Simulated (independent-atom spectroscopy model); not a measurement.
Electron backscattering and penetration of La₄Ru₆O₁₉

Material: La₄Ru₆O₁₉, density 6.481 g/cm³ (from a DFT-relaxed cell). Monte Carlo simulation with 6000 electron tracks, free-atom Dirac elastic cross sections and the Joy-Luo stopping power; no straggling, secondaries or channelling.

Beam tilt 0° from the normal.

| beam (keV) | backscatter coefficient | mean exit energy / beam energy | depth holding 99 % of tracks (nm) | median deposition depth (nm) | radius holding 90 % of exits (nm) |
| --- | --- | --- | --- | --- | --- |
| 3 | 0.31 | 0.71 | 76 | 23 | 35 |
| 5 | 0.32 | 0.70 | 160 | 50 | 82 |
| 30 | 0.36 | 0.72 | 2800 | 840 | 1500 |

Run: 1.3 s of CPU time on 1 thread of Intel(R) Xeon(R) Processor @ 2.60GHz (shared host), peak memory 0.87 GiB.
